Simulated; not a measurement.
The system is NbW.

```
W Nb
1.0
     1.61743   -2.27363    0.00000
     1.61743    2.27363    0.00000
     0.00000    0.00000    4.59849
W Nb
1 1
Cartesian
  1.6174 0.0000 2.2992
  0.0000 0.0000 0.0000
```

The cell comes from a database or a generator and needn't be the stable form of this composition.

```yaml
Program: an electronic-structure code
Task: relaxation of cell and atoms
Functional: PBEsol0
Potentials_or_basis: built-in PAW
Cutoff: "420 eV (not typed: the program's choice for these potentials)"
k_mesh: 5 × 5 × 3
Occupations: fermi-dirac, width 0.05 eV
Spin: no spin polarisation
```

At the start: volume 16.91 Å³/atom.

**Question.** Where does the relaxation end?

**Answer.** It ends after 6 steps and the volume is 16.20 Å³/atom (-4.2 %); space group Cmmm (No. 65, to 0.05 Å).

The path:
| step | energy change (eV) | largest force (eV/Å) | volume (Å³) |
| --- | --- | --- | --- |
| 1 | 0.0000 | 0.0000 | 33.82 |
| 2 | -0.0496 | 0.0000 | 32.58 |
| 3 | -0.0503 | 0.0000 | 32.39 |
| 4 | -0.0506 | 0.0000 | 32.36 |
| 5 | -0.0507 | 0.0000 | 32.41 |
| 6 | -0.0502 | 0.0000 | 32.41 |

Final structure:
```yaml
crystal:
  lattice:
    - [1.59405, -2.23035, 0.00000]
    - [1.59405, 2.23035, 0.00000]
    - [0.00000, 0.00000, 4.55733]
  atoms:
    - { symbol: W, position: [0.50000, 0.50000, 0.50000] }
    - { symbol: Nb, position: [0.00000, 0.00000, 0.00000] }
```

Caveat: the k mesh is coarse (spacing up to 0.48 Å⁻¹), so the values aren't converged, least of all with exact exchange; the plane-wave basis is chosen anew once the cell has moved, so the energies of steps on either side of that aren't comparable; the PAW data sets come from PBE, with cores solved anew for the run's functional, which leaves a small shift of forces and pressure.

Timing: the PBEsol0 cell relaxation behind this (2 atoms in its input) took 3.2 min on one NVIDIA H100 GPU, with 2 threads of AMD EPYC 7R13 (Zen 3). The host was shared, so the time is rough. The program was a development build.
